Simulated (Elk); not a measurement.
# Band structure of Ce

```yaml
crystal:
  lattice:
    - [3.65000, 0.00000, 0.00000]
    - [-1.82500, 3.16099, 0.00000]
    - [0.00000, 0.00000, 5.96000]
  atoms:
    - { symbol: Ce, position: [0.33333, 0.66667, 0.25000] }
    - { symbol: Ce, position: [0.66667, 0.33333, 0.75000] }
```

Atom numbers follow the list: Ce1, Ce2.

The cell comes from COD entry 9008491, which wasn't checked; take it as a given geometry.

Where the f shell is localised, expect the real compound to differ from this run without U.

Runs of this kind can end on a higher state of the open shell or of the magnetic order, so this needn't be the ground state of the method.

No spin–orbit coupling, which matters for the heavy atoms here.

Computed with Elk 11.2.3 with local patches, DFT, PBE, all-electron APW+lo, Dirac cores, scalar-relativistic bands.

Settings: a Γ-centred 10×10×6 k mesh, Fermi–Dirac smearing of 0.0544 eV, R·Kmax = 8 on the mean sphere radius, lmax = 10, spin-polarised from start moments Ce1 up, Ce2 up, ending with a cell moment of 1.90 μB; no run of a second program bears this one out, and levels, gaps and moments can depend on Elk's basis and start.

Points in fractions of the reciprocal vectors of this cell: Γ (0, 0, 0), M (0.5, 0, 0), K (0.333, 0.333, 0), A (0, 0, 0.5), L (0.5, 0, 0.5), H (0.333, 0.333, 0.5). The path joins them by straight lines in the order Γ–M–K–Γ–A–L–H–A–L; legs that retrace an earlier one aren't tabulated. Energies are in eV from the Fermi level.

(1) Metal or insulator at this level of theory?

(2) Tabulate bands 9 to 14 of the spin-down channel, counted from the lowest band of the run, along the path.

Answers

(1) No gap opens: metallic or semimetallic.

(2) 
```tsv
k (1/Å)	point	band 9	band 10	band 11	band 12	band 13	band 14
0.00	Γ	-3.16	-1.63	0.33	0.53	0.59	0.67
0.20		-2.89	-1.38	0.22	0.49	0.53	0.60
0.40		-2.18	-0.92	0.05	0.24	0.43	0.50
0.60		-1.48	-1.00	-0.35	0.33	0.46	0.51
0.80		-1.40	-1.06	-0.88	0.46	0.52	0.60
0.99	M	-1.49	-1.08	-1.04	0.48	0.53	0.60
1.14		-1.31	-1.09	-0.88	0.46	0.54	0.59
1.28		-1.13	-0.83	-0.47	0.41	0.54	0.56
1.42		-1.20	-0.18	0.01	0.42	0.52	0.54
1.57	K	-1.23	0.29	0.29	0.47	0.47	0.48
1.76		-1.13	-0.13	0.13	0.20	0.37	0.52
1.95		-0.77	-0.53	-0.25	-0.11	0.32	0.49
2.14		-1.34	-0.37	-0.27	-0.20	0.35	0.43
2.33		-2.22	-0.85	-0.04	0.33	0.42	0.44
2.52		-2.90	-1.40	0.23	0.49	0.54	0.59
2.72	Γ	-3.16	-1.63	0.33	0.53	0.59	0.67
2.89		-2.95	-1.59	0.36	0.50	0.54	0.65
3.07		-2.38	-1.55	0.34	0.37	0.48	0.63
3.24	A	-1.79	-1.79	0.26	0.26	0.61	0.61
3.41		-1.61	-1.61	0.14	0.15	0.56	0.57
3.57		-1.21	-1.21	-0.07	-0.07	0.48	0.49
3.74		-1.09	-1.09	-0.05	-0.05	0.45	0.46
3.90		-1.31	-1.31	-0.12	-0.11	0.59	0.59
4.07		-1.51	-1.51	-0.26	-0.26	0.59	0.60
4.24	L	-1.58	-1.58	-0.33	-0.32	0.59	0.60
4.38		-1.46	-1.46	-0.26	-0.26	0.53	0.54
4.52		-1.14	-1.14	-0.12	-0.11	0.43	0.43
4.67		-0.78	-0.78	-0.11	-0.11	0.44	0.44
4.81	H	-0.57	-0.57	-0.25	-0.25	0.52	0.52
5.00		-0.80	-0.80	-0.06	-0.05	0.45	0.46
5.19		-0.94	-0.94	0.09	0.09	0.36	0.37
5.38		-0.91	-0.90	0.00	0.00	0.34	0.34
5.58		-1.05	-1.05	-0.14	-0.13	0.45	0.46
5.77		-1.55	-1.55	0.11	0.11	0.55	0.56
5.96	A	-1.79	-1.79	0.26	0.26	0.61	0.61
```

Time and hardware: the Elk run behind this (2 atoms in its input) took 7.4 min of wall time on one thread (processor not recorded).
